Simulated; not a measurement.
**Density of states of Li$_{3}$Pb**

Space group Fm-3m (No. 225). a = 6.687 Å, b = 6.687 Å, c = 6.687 Å, α = 90.00°, β = 90.00°, γ = 90.00°
```tsv
atom	site	symmetry	x	y	z
Li	4b	m-3m	0.5000	0.0000	0.0000
Li	8c	-43m	0.2500	0.7500	0.7500
Pb	4a	m-3m	0.0000	0.0000	0.0000
```

The runs use the primitive cell with vectors (0.000, 3.344, 3.344), (3.344, 0.000, 3.344), (3.344, 3.344, 0.000) Å, to which the k mesh refers.

The cell is COD entry 1523128, as deposited and not checked against the literature; nothing was relaxed.

No spin–orbit coupling, which matters for the heavy atoms here.

Theory: DFT, PBEsol, all-electron LAPW, scalar-relativistic.

Numerical set-up: a Γ-centred 11×11×11 k mesh, Fermi–Dirac smearing of 0.05 eV, basis error target 1 meV/atom, no spin polarisation.

States per eV and cell, averaged over 0.4 eV, from -9.0 to 2.4 eV, with energies (bin centres) from the Fermi level; empty bins are left out. 

```csv
E (eV),total
-8.9,0.10
-8.5,1.05
-8.1,3.67
-7.7,0.17
-2.9,0.78
-2.5,2.52
-2.1,1.10
-1.7,1.44
-1.3,2.02
-0.9,1.94
-0.5,1.69
-0.1,1.44
0.3,1.15
0.7,0.66
1.1,0.31
1.5,0.27
1.9,0.56
2.3,1.11
```

Time and hardware: the run behind this (4 atoms in its input) took 12 s on one thread of Intel Xeon 6975P-C (Granite Rapids), with a peak memory of 0.42 GiB. The command was `dft run input.yaml --threads 1 --pin off --max-ram 4096MiB --backend cpu --events-out ev --progress --plain --runs-dir out`. The host was shared, and the program was a development build.
